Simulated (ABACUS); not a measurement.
Runs of ABACUS 3.10.1 on I. The structure is orthorhombic, space group Fmmm (No. 69). The conventional cell has a = 4.384 Å, b = 4.731 Å, c = 7.820 Å, α = 90.00°, β = 90.00°, γ = 90.00°. I (site symmetry mmm) has 4 I at 3.23 Å as nearest neighbours. 

```tsv
task	level	potentials or basis	cell	k mesh	cutoff (eV)	SCF threshold on the density	eigensolver	symmetry key	threshold of the eigensolver	points for each segment of the path	gap on the mesh (eV)	pressure (GPa)	relaxed volume (Å³/atom)
single point	HLE16	unnamed-code NC PBE, plane waves	as given	7 × 7 × 7	966	1e-08	dav	1	-	-	none	(b)	-
relaxation of cell and atoms	OLYP	SG15 ONCV 1.2 PBE, plane waves	relaxed	7 × 7 × 7	966	1e-08	dav	1	-	-	none	0.0	55.74
relaxation of cell and atoms	HLE16	unnamed-code NC PBE, plane waves	relaxed	7 × 7 × 7	966	1e-08	dav	1	-	-	none	0.0	61.43
single point	OLYP	SG15 ONCV 1.2 PBE, plane waves	as given	7 × 7 × 7	966	1e-08	dav	1	-	-	none	2.6	-
single point	BLYP	PseudoDojo NC SR 0.5 PBE standard, DZP LCAO (the cutoffs set its grid)	as given	8 × 8 × 8	1361	1e-07	scalapack_gvx	1	-	-	none	(a)	-
```

Alike in all rows: no spin polarisation; smearing fermi-dirac 0.05 eV.

Estimate the missing entries.

(a) 4.0; (b) -1.0.

Caveats: the potentials were made for another functional, which shifts forces and pressure; an odd number of electrons without spin polarisation forces a metal; a magnetic or distorted state may lie lower; the potentials were made for a functional far from this one (some runs); the volume moved by over 15 % (some runs); the atomic orbitals were generated for these runs and aren't a published set (some runs); the basis of atomic orbitals isn't converged, which shifts pressures, moduli and gaps (some runs).

A k mesh can miss the band edges, and the runs leave out spin-orbit coupling on I.

A gap of «none» marks a metal or a gap under the smearing width.

The runs don't all hold the same shells in valence.

Wall times: BLYP band structure, 3 s; HLE16 band structure, 13 s; OLYP band structure, 16 s; OLYP cell relaxation, 91 s; HLE16 cell relaxation, 3.3 min. They ran on 4 MPI ranks of AMD EPYC 9R14 (Zen 4) or Intel Xeon Platinum 8488C (Sapphire Rapids). Each time covers all that its run computed. The hosts were shared with other jobs, which can slow a run.
